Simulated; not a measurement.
The calculation used DFT PBE, scalar-relativistic, plane waves, PAW. Cutoff 420 eV, Γ-centred meshes of about 0.25 Å⁻¹ or finer for metals and 0.3 Å⁻¹ for insulators (2π included), Gaussian smearing. No spin polarisation. Cell and atoms relax within the symmetry of the start, first on a coarse mesh.

One candidate of a structure search for LaPt2 was a random cell (Pmmn), with a guessed size:

```cif
data_structure
_symmetry_space_group_name_H-M 'Pmmn:1'
_symmetry_Int_Tables_number 59
_cell_length_a 4.7875
_cell_length_b 5.8279
_cell_length_c 5.4347
_cell_angle_alpha 90.000
_cell_angle_beta 90.000
_cell_angle_gamma 90.000
_cell_volume 151.64
loop_
_atom_site_label
_atom_site_type_symbol
_atom_site_symmetry_multiplicity
_atom_site_Wyckoff_symbol
_atom_site_fract_x
_atom_site_fract_y
_atom_site_fract_z
_atom_site_occupancy
La1 La 2 b 0.00000 0.50000 0.04509 1
Pt1 Pt 2 a 0.00000 0.00000 0.32821 1
Pt2 Pt 2 b 0.00000 0.50000 0.56537 1
```

Problem. Where does the relaxation end?

Solution. It goes from Pmmn at 25.3 Å³/atom to P4/nmm at 22.0 Å³/atom, and is of the Cu2Sb type. Conventional cell: a = 4.221 Å, c = 7.405 Å. La is surrounded by 9 Pt at 3.02–3.18 Å and 8 La at 3.99–4.22 Å; Pt on a site of symmetry -4m2 is surrounded by 8 Pt at 2.86–2.98 Å and 4 La at 3.18 Å; Pt on a site of symmetry 4mm has 4 Pt at 2.86 Å and 5 La at 3.02–3.10 Å.

```cif
data_structure
_symmetry_space_group_name_H-M 'P4/nmm:1'
_symmetry_Int_Tables_number 129
_cell_length_a 4.2214
_cell_length_b 4.2214
_cell_length_c 7.4055
_cell_angle_alpha 90.000
_cell_angle_beta 90.000
_cell_angle_gamma 90.000
_cell_volume 131.97
loop_
_atom_site_label
_atom_site_type_symbol
_atom_site_symmetry_multiplicity
_atom_site_Wyckoff_symbol
_atom_site_fract_x
_atom_site_fract_y
_atom_site_fract_z
_atom_site_occupancy
La1 La 2 c 0.00000 0.50000 0.32088 1
Pt1 Pt 2 a 0.00000 0.00000 0.00000 1
Pt2 Pt 2 c 0.00000 0.50000 0.73953 1
```

Problem. How far does this end lie above the lowest LaPt2 cell of the search, and what is that cell?

Solution. It lies 163 meV/atom above the lowest cell, into which a cell as deposited in COD also relaxes. That cell is of the cubic Laves (C15) type. Space group Fd-3m (No. 227), cubic, a = 7.862 Å. La is surrounded by 12 Pt at 3.26 Å and 4 La at 3.40 Å; Pt has 6 Pt at 2.78 Å and 6 La at 3.26 Å. Counting all near atoms (those within 1.25 times the shortest distance at each site; a plus sign parts nearer from farther groups; a slash parts the counts of unlike sites), the guess's end has La 9, Pt 9/12 and the lowest cell has La 16, Pt 6+6. The lowest cell has 20.2 Å³/atom and no gap on its mesh; the guess's end has none either.

These runs have no spin–orbit coupling, which can matter for Pt. The guess's end is held by its symmetry and can be a saddle point. Forms with larger cells weren't tried and may lie lower. Some structure types and database cells were kept out of the candidates from the start, so a known form may be missing.

Run times: 5 of the runs behind this (inputs of 6 atoms; 1 unconverged or failed) lasted 28 s to 2.9 min of wall time each (median 53 s), on one thread of AMD EPYC 7R43 (Zen 3). Launch command: `dft run input.yaml --threads 1 --pin off --max-ram 2560MiB --backend cpu --events-out ev --progress --plain --runs-dir out`. The hosts were shared, so the times are rough. The program was a development build.
